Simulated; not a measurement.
## How far is PAW off for Ti$_{3}$Sn?

```yaml
crystal:
  lattice:
    - [4.15693, 0.00000, 0.00000]
    - [0.00000, 4.15693, 0.00000]
    - [0.00000, 0.00000, 4.15693]
  atoms:
    - { symbol: Ti, position: [0.50000, 0.50000, 0.00000] }
    - { symbol: Ti, position: [0.50000, 0.00000, 0.50000] }
    - { symbol: Ti, position: [0.00000, 0.50000, 0.50000] }
    - { symbol: Sn, position: [0.00000, 0.00000, 0.00000] }
```

Atoms are numbered in the order listed.

Structure from Materials Project entry mp-570691 (possibly hypothetical), not relaxed further.

No spin–orbit coupling, which matters for the heavy atoms here.

All numbers are computed: DFT, LDA, PAW with the program's default frozen-core files, scalar-relativistic; DFT, LDA, all-electron LAPW, scalar-relativistic.

For PAW: a Γ-centred 8×8×8 k mesh, Fermi–Dirac smearing of 0.03 eV, cutoff 420 eV, no spin polarisation; the PAW files were made with PBE, and the program remakes their frozen cores for this functional. LAPW targets a basis error of 1 meV/atom. The runs share mesh, smearing and spin set-up. Plane-wave (PAW) pressures include the program's estimate of the Pulay term.

Stress and pressure are positive in compression.

Levels count from the Fermi level.

```tsv
quantity	PAW	LAPW
pressure (GPa)	-7.62	-7.61
highest filled level at X (eV)	-0.529	-0.528
lowest empty level at X (eV)	0.354	0.354
highest filled level at R (eV)	-1.964	-1.965
lowest empty level at R (eV)	0.445	0.446
highest filled level at Γ (eV)	-0.377	-0.376
lowest empty level at Γ (eV)	1.466	1.468
```

PAW's pressure differs from the LAPW value by about 0.01 GPa or less.

Cost: of two timed runs behind this (inputs of 4 atoms), the shorter took 19 s of wall time and the longer 67 s, on one thread of Intel Xeon at 2.5 GHz (Skylake/Cascade Lake). Launch command: `dft run input.yaml --threads 1 --pin off --max-ram 4096MiB --backend cpu --events-out ev --progress --plain --runs-dir out`. The hosts were shared, and the program was a development build.
